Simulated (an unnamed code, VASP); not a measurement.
**Cross-check of BaTiO3 between VASP and the unnamed code**

One calculation is typed for both programs; each brings its own data sets. How far apart do they land? The cell is taken from a series of runs on this material, whose earlier steps may have relaxed, scaled, displaced or heated it; both programs get it as it stands.

Main program and level: unnamed code; plane waves, with VASP 6.6.1 beside it; HSE06.

## Step 1: The structure

The structure is trigonal, space group R3m (No. 160). The conventional cell has a = 5.655 Å, b = 5.655 Å, c = 6.953 Å, α = 90.00°, β = 90.00°, γ = 120.00°. Nearest to Ba lie 12 O at 2.77 to 2.90 Å. Nearest to Ti lie 6 O at 1.88 to 2.13 Å. Nearest to O lie 2 Ti at 1.88 to 2.13 Å and 4 Ba at 2.77 to 2.90 Å. Farther neighbours and most contacts between anions are not listed.

Structure file:

```xyz
5
Lattice="2.8277 1.6326 2.3176 -2.8277 1.6326 2.3176 0.0000 -3.2652 2.3176" Properties=species:S:1:pos:R:3 pbc="T T T"
Ba    0.0000    0.0000    6.9380
Ti    0.0000    0.0000    3.3769
O     0.0000    1.6069    2.4001
O    -1.3916   -0.8035    2.4001
O     1.3916   -0.8035    2.4001
```

## Step 2: VASP: single point, HSE06

A single point takes one fixed geometry, so differences don't come from the geometry; what else differs is listed under the comparison.

Lines of VASP's logs that name or quote its potential files are left out.

The run reads the wave functions of an earlier VASP run, which isn't shown here.

Contents of INCAR:

```
SYSTEM = BaTiO3
PREC = Accurate
ENCUT = 520
EDIFF = 1E-06
NELM = 100
ISMEAR = 0
SIGMA = 0.01
LREAL = .FALSE.
ALGO = Normal
LHFCALC = .TRUE.
AEXX = 0.25
GGA = PE
HFSCREEN = 0.208
LASPH = .TRUE.
NBANDS = 26
PRECFOCK = Fast
LORBIT = 11
LWAVE = .FALSE.
LCHARG = .FALSE.
KPAR = 8
ISIF = 2
```

Contents of POSCAR:

```
BaTiO3
1.0
    2.8277199029      1.6325848471      2.3175552331
   -2.8277199029      1.6325848471      2.3175552331
    0.0000000000     -3.2651696943      2.3175552330
Ba Ti O
1 1 3
Direct
    0.9978855305      0.9978855305      0.9978855305
    0.4857048018      0.4857048018      0.4857048018
    0.5092516753      0.5092516753      0.0171063170
    0.0171063170      0.5092516753      0.5092516753
    0.5092516753      0.0171063170      0.5092516753
```

Contents of KPOINTS:

```
Automatic mesh
0
Gamma
4 4 4
0 0 0
```

PAW data sets: Ba_sv, Ti_sv and O (PBE family, release 64).

Command:

```console
mpirun -np 8 vasp_std
```

Numbers of over 12 decimals in the logs are rounded to 6 here.

The log of the run:

```text
[banner, memory and clock lines left out]
running    8 mpi-ranks, on    1 nodes
 distrk:  each k-point on    1 cores,    8 groups
 distr:  one band on    1 cores,    1 groups

 POSCAR found type information on POSCAR BaTiO
 POSCAR found :  3 types and       5 ions
|                                                                             |
|           W    W    AA    RRRRR   N    N  II  N    N   GGGG   !!!           |
|           W    W   A  A   R    R  NN   N  II  NN   N  G    G  !!!           |
|           W    W  A    A  R    R  N N  N  II  N N  N  G       !!!           |
|           W WW W  AAAAAA  RRRRR   N  N N  II  N  N N  G  GGG   !            |
|           WW  WW  A    A  R   R   N   NN  II  N   NN  G    G                |
|           W    W  A    A  R    R  N    N  II  N    N   GGGG   !!!           |
|                                                                             |
|     For optimal performance we recommend to set                             |
|       NCORE = 2 up to number-of-cores-per-socket                            |
|     NCORE specifies how many cores store one orbital (NPAR=cpu/NCORE).      |
|     This setting can greatly improve the performance of VASP for DFT.       |
|     The default, NCORE=1 might be grossly inefficient on modern             |
|     multi-core architectures or massively parallel machines. Do your        |
|     Unfortunately you need to use the default for GW and RPA                |
|     calculations (for HF NCORE is supported but not extensively tested      |
|     yet).                                                                   |
|                                                                             |

 LDA part: xc-table for (Slater+PW92), standard interpolation
 found WAVECAR, reading the header
 POSCAR, INCAR and KPOINTS ok, starting setup
 FFT: planning ... GRIDC
 FFT: planning ... GRID_SOFT
 FFT: planning ... GRID
 reading WAVECAR
 the WAVECAR file was read successfully
 initial charge from wavefunction
 entering main loop
       N       E                     dE             d eps       ncg     rms          rms(c)
DAV:   1    -0.486064632882E+02   -0.48606E+02   -0.18970E+00   810   0.124E+01    0.339E+00
DAV:   2    -0.484248245387E+02    0.18164E+00   -0.53105E-01   760   0.956E+00    0.808E-01
DAV:   3    -0.484494949849E+02   -0.24670E-01   -0.64222E-02   996   0.175E+00    0.762E-01
DAV:   4    -0.484436272556E+02    0.58677E-02   -0.26519E-02   890   0.166E+00    0.345E-01
DAV:   5    -0.484444807736E+02   -0.85352E-03   -0.20101E-03   764   0.339E-01    0.190E-01
DAV:   6    -0.484442476428E+02    0.23313E-03   -0.85778E-04   932   0.275E-01    0.108E-01
DAV:   7    -0.484442697642E+02   -0.22121E-04   -0.15141E-04   822   0.128E-01    0.706E-02
DAV:   8    -0.484442713663E+02   -0.16020E-05   -0.43934E-05   874   0.730E-02    0.426E-02
DAV:   9    -0.484442751967E+02   -0.38304E-05   -0.60101E-06   802   0.243E-02    0.239E-02
DAV:  10    -0.484442775165E+02   -0.23198E-05   -0.30221E-06   686   0.132E-02    0.146E-02
DAV:  11    -0.484442788972E+02   -0.13807E-05   -0.73986E-07   400   0.819E-03    0.920E-03
DAV:  12    -0.484442796436E+02   -0.74637E-06   -0.45640E-07   374   0.566E-03
   1 F= -.48444280E+02 E0= -.48444280E+02  d E =-.928171E-46
```

From OUTCAR (step 2):

```text
ion  position               nearest neighbor table
   1  0.998  0.998  0.998-   4 2.77   5 2.77   3 2.77   3 2.83   3 2.83   5 2.83   4 2.83   4 2.83
                             5 2.83   4 2.90   5 2.90   3 2.90   2 3.39   2 3.44   2 3.44   2 3.44
   2  0.486  0.486  0.486-   3 1.88   4 1.88   5 1.88   3 2.13   4 2.13   5 2.13   1 3.39   1 3.44
                             1 3.44   1 3.44   1 3.49   1 3.49   1 3.49   1 3.56
   3  0.509  0.509  0.017-   2 1.88   2 2.13   1 2.77   1 2.83   1 2.83   1 2.90
   4  0.017  0.509  0.509-   2 1.88   2 2.13   1 2.77   1 2.83   1 2.83   1 2.90
   5  0.509  0.017  0.509-   2 1.88   2 2.13   1 2.77   1 2.83   1 2.83   1 2.90

  LATTYP: Found a trigonal (rhomboedric) cell.
 ALAT       =     4.0040473762
 COS(alpha) =     0.0025196292

 Subroutine GETGRP returns: Found  6 space group operations
 (whereof  6 operations were pure point group operations)

The static configuration has the point symmetry C_3v.

 Found     13 irreducible k-points:

   k-points           NKPTS =     13   k-points in BZ     NKDIM =     64   number of bands    NBANDS=     26

   dimension x,y,z NGX =    30 NGY =   30 NGZ =   30
   dimension x,y,z NGXF=    60 NGYF=   60 NGZF=   60

   ENCUT  =  520.0 eV  38.22 Ry    6.18 a.u.   7.44  7.44  7.44*2*pi/ulx,y,z

   NELECT =      40.0000    total number of electrons

 k-points in reciprocal lattice and weights: Automatic mesh
   0.00000000  0.00000000  0.00000000       0.016
   0.25000000  0.00000000  0.00000000       0.094
   0.50000000  0.00000000  0.00000000       0.047
   0.25000000  0.25000000  0.00000000       0.094
   0.50000000  0.25000000 -0.00000000       0.188
  -0.25000000  0.25000000  0.00000000       0.094
   0.50000000  0.50000000  0.00000000       0.047
   0.25000000  0.25000000  0.25000000       0.031
   0.50000000  0.25000000  0.25000000       0.094
  -0.25000000  0.25000000  0.25000000       0.094
   0.50000000  0.50000000  0.25000000       0.094
  -0.25000000  0.50000000  0.25000000       0.094
   0.50000000  0.50000000  0.50000000       0.016

  exchange ACFDT corr.  =         0.00000000  see jH, gK, PRB 81, 115126

 average (electrostatic) potential at core
       1 -29.3355       2 -72.0003       3 -63.4263       4 -63.4263       5 -63.4263

 E-fermi :   2.8314

 k-point     1 :       0.0000    0.0000    0.0000
  band No.  band energies     occupation
    ...
     16       1.3398      2.00000
     17       1.5793      2.00000
     18       2.2472      2.00000
     19       2.3523      2.00000
     20       2.3523      2.00000
     21       6.5141      0.00000
     22       6.5141      0.00000
     23       6.6468      0.00000
     24       8.6112      0.00000
     25       8.6112      0.00000
    ...

 k-point     2 :       0.2500    0.0000    0.0000
  band No.  band energies     occupation
    ...
     16       0.8775      2.00000
     17       1.2222      2.00000
     18       1.4342      2.00000
     19       2.0730      2.00000
     20       2.0827      2.00000
     21       6.6136      0.00000
     22       7.2802      0.00000
     23       7.3740      0.00000
     24       8.6079      0.00000
     25       9.7926      0.00000
    ...

 k-point     3 :       0.5000    0.0000    0.0000
  band No.  band energies     occupation
    ...
     16       0.5546      2.00000
     17       0.9368      2.00000
     18       1.0099      2.00000
     19       1.7362      2.00000
     20       1.8389      2.00000
     21       6.7069      0.00000
     22       8.1032      0.00000
     23       8.2082      0.00000
     24       8.5780      0.00000
     25      10.4662      0.00000
    ...

  Total        0.4186690      0.4186690      0.5447367      0.0000000      0.0000000      0.0000000
  in kB       10.4493173     10.4493173     13.5957673      0.0000000      0.0000000      0.0000000
  external PRESSURE =      11.4981339 kB  Pullay stress =       0.0000000 kB

  energy-cutoff  :      520.00
  volume of cell :       64.19
      direct lattice vectors                 reciprocal lattice vectors
     2.827719903  1.632584847  2.317555233     0.176820908  0.102087599  0.143829726
    -2.827719903  1.632584847  2.317555233    -0.176820908  0.102087599  0.143829726
     0.000000000 -3.265169694  2.317555233     0.000000000 -0.204175197  0.143829726

 POSITION                                       TOTAL-FORCE (eV/Angst)
 -----------------------------------------------------------------------------------
      0.00000     -0.00000      6.93796         0.000000     -0.000000      0.010436
      0.00000     -0.00000      3.37694         0.000000      0.000000     -0.224460
      0.00000      1.60694      2.40008         0.000000     -0.134836      0.071341
     -1.39165     -0.80347      2.40008         0.116771      0.067418      0.071341
      1.39165     -0.80347      2.40008        -0.116771      0.067418      0.071341
 -----------------------------------------------------------------------------------
    total drift:                                0.000002     -0.000008     -0.014656

  FREE ENERGIE OF THE ION-ELECTRON SYSTEM (eV)
  ---------------------------------------------------
  free  energy   TOTEN  =       -48.4442796436 eV

  energy  without entropy=      -48.4442796436  energy(sigma->0) =      -48.44427964

 total charge
# of ion       s       p       d       tot
------------------------------------------
    1        2.005   5.659   0.295   7.958
    2        2.225   6.295   1.642  10.162
    3        1.568   3.511   0.000   5.079
    4        1.568   3.511   0.000   5.079
    5        1.568   3.511   0.000   5.079
--------------------------------------------------
tot          8.934  22.486   1.936  33.356

[... 3 further parts left out ...]
```

This run has no spin polarisation, so a moment on Ti, if there is one, isn't seen. Harder data sets than Ba_sv exist (the GW ones), and pressures, volumes and forces can shift noticeably with them.

(Continued in part 2 of 2.)

[Lines on the potential files, build, host, timing and source positions are cut from VASP's logs without a mark.]

[Logs are printed without paths, hosts, clocks, repeated set-up lines and the standing remarks that a program may print on its own settings, such as how far it seeks lower states.]

[Hosts, paths, dates, database ids (printed as entryN), source tags and the programs' standing remarks are cut or masked in the printed files.]

[VASP runs that did not converge can be left out without a line of their own.]
